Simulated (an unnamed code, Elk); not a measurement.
Do Elk and the unnamed code agree on BaO (Fm-3m)?

```
Ba O
1.0
     0.00000    2.75000    2.75000
     2.75000    0.00000    2.75000
     2.75000    2.75000    0.00000
Ba O
1 1
Cartesian
  0.0000 0.0000 0.0000
  2.7500 2.7500 2.7500
```

Cell and positions are as listed in the database, not relaxed. Both programs use PBEsol, scalar-relativistic bands, a 8×8×8 mesh for the density and a 16×16×16 mesh for the levels. Elk 11.2.3 with local patches: APW+lo, RKmax 7.5, extra and conduction local orbitals on the fine mesh. The unnamed code: LAPW with a basis error target of 1 meV/atom.

(1) Elk gives a gap of 1.881 eV and a least direct gap of 1.881 eV on the mesh. What does the unnamed code give?

(2) How do the interband spectra along x compare, as means of ε₂ over windows of 3 eV (independent particles; Gaussian lines of σ = 0.15 eV in the unnamed code, Lorentzian lines of half width 0.11 eV in Elk)?

No band mass at Γ could be compared: the edges lie elsewhere.

## Answers

(1) 1.859 and 1.859 eV: differences of -22 and -22 meV.

(2) 

```tsv
window (eV)	Elk	unnamed code	unnamed code/Elk
3 to 6	1.71	1.71	1.00
6 to 9	4.85	5.09	1.05
9 to 12	2.12	2.06	0.97
12 to 15	1.95	1.95	1.00
15 to 18	2.48	2.50	1.01
18 to 21	2.15	2.18	1.02
21 to 24	1.04	1.03	1.00
```

Lorentzian tails move some weight between windows, most of all next to a gap or a strong peak.

Limits of these numbers: no spin-orbit coupling on heavy atoms; semilocal gaps are low, and what follows the gap (onsets, screening, light masses) shifts with it; the listed cell is idealised, measured hot or off later refinements.

Timing (inputs of 2 atoms), wall time on one thread of Intel Xeon 6975P-C (Granite Rapids): PBEsol band structure in the unnamed code, 41 s. The hosts were shared, so the times are rough. The unnamed code was a development build.
